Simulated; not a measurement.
# AgPt₃ (Pm-3m)

Level of theory: DFT r2SCAN, scalar-relativistic, plane waves, PAW.

Settings: cutoff 500 eV, Γ-centred mesh 10×10×10 on the computed 4-atom cell, Gaussian smearing of 0.10 eV; no spin polarisation.

The structure is relaxed at this level of theory with its symmetry kept. Whether it is the stable form of this composition wasn't checked.

It takes space group Pm-3m (No. 221, cubic). The conventional cell has a = 3.969 Å, b = 3.969 Å, c = 3.969 Å, α = 90.00°, β = 90.00°, γ = 90.00°. Ag (site symmetry m-3m) has 12 Pt at 2.81 Å as nearest neighbours. Around Pt (site symmetry 4/mmm) lie 4 Ag at 2.81 Å and 8 Pt at 2.81 Å.

```
Volume per atom                                                   : 15.63 Å³
Formation energy from the elements' standard states (uncorrected) : +0.011 eV/atom
Generalised Kohn–Sham band gap                                    : none (metal)
Density of states at the Fermi level                              : 5.18 states/eV per cell
Löwdin character within 0.5 eV of the Fermi level                 : Pt 5d 83 %, Pt 6s 8 %
Bulk modulus                                                      : 221 GPa
Its pressure derivative                                           : 5.5
Bader charges (e)                                                 : Ag (1 in the cell) 0.35, Pt (3 in the cell) -0.12
```

Spin-orbit coupling is left out, which matters for the bands of heavy elements.

Timing: 11 of the runs behind this took 7.5 to 82 s of wall time each (median 19 s), on one thread of Arm Neoverse V1 (where recorded). Among them: r2SCAN single point (8 runs), 18 to 75 s each; r2SCAN cell relaxation, 82 s. This isn't a like-for-like benchmark. Some hosts were shared, and the program was a development build.
